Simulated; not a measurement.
Crystal: TaW.

```
W Ta
1.0
     1.61413   -2.30703    0.00000
     1.61413    2.30703    0.00000
     0.00000    0.00000    4.52140
W Ta
1 1
Direct
  0.50000 0.50000 0.50000
  0.00000 0.00000 0.00000
```

The cell comes from a database or a generator and needn't be the stable form of this composition.

Base run:

```yaml
Program: an electronic-structure code
Functional: PBEsol
Potentials_or_basis: all-electron LAPW, non-relativistic
Cutoff: 274 eV
Density_cutoff: 1097 eV
Basis_error_allowed: 0.001 eV/atom
k_mesh: 10 × 10 × 6
Occupations: fermi-dirac, width 0.05 eV
Spin: no spin polarisation
```

Its results: pressure 7.2 GPa.

Q: The run is repeated on the same cell with these changes: potentials or basis from all-electron LAPW, non-relativistic to all-electron LAPW, inner shells corrected to Dirac's equation. What comes out?

A: Pressure -4.9 GPa.

Caveats: relativity is left out, which matters for the heavier elements (some runs).

Not every run made on this cell is shown here.

Time and hardware: of two timed runs behind this (PBEsol band structure; inputs of 2 atoms), the shorter needed 2.8 min of wall time and the longer 2.9 min, on one thread of Intel Xeon at 2.5 GHz (Skylake/Cascade Lake). The hosts were shared, so the times are rough. The program was a development build.
